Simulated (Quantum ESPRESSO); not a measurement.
The system is BaO2.

```xyz
3
Lattice="-1.9008 1.9008 3.3893 1.9008 -1.9008 3.3893 1.9008 1.9008 -3.3893" Properties=species:S:1:pos:R:3 pbc="T T T"
Ba    0.0000    0.0000    0.0000
O     0.0000    0.0000    4.1302
O     0.0000    0.0000    2.6484
```

Base run:

| Item | Value |
| --- | --- |
| Program | Quantum ESPRESSO 7.5 |
| Functional | AM05 |
| Potentials or basis | GBRV 1.5 PBE |
| Cutoff | 612 eV |
| Density cutoff | 4898 eV |
| k mesh | 8 × 8 × 8, shifted |
| Occupations | fermi-dirac, width 0.05 eV |
| Spin | no spin polarisation |

Its results: pressure 1.0 GPa; largest force 0.119 eV/Å; electronic dielectric tensor (diagonal) 3.56, 3.56, 3.83.

The run is repeated on the same cell with these changes: functional from AM05 to PBEsol; potentials or basis from GBRV 1.5 PBE to GBRV 1.5 PBEsol. What comes out?

Pressure -0.3 GPa; largest force 0.087 eV/Å; electronic dielectric tensor (diagonal) 3.57, 3.57, 3.86.

Caveats: the potentials were made for another functional, which shifts forces and pressure (some runs).

Of two timed runs behind this (inputs of 3 atoms), the shorter needed 13 min of wall time and the longer 14 min, on one thread of Intel Xeon at 2.5 GHz (Skylake/Cascade Lake). The hosts were shared with other jobs, which can slow a run.
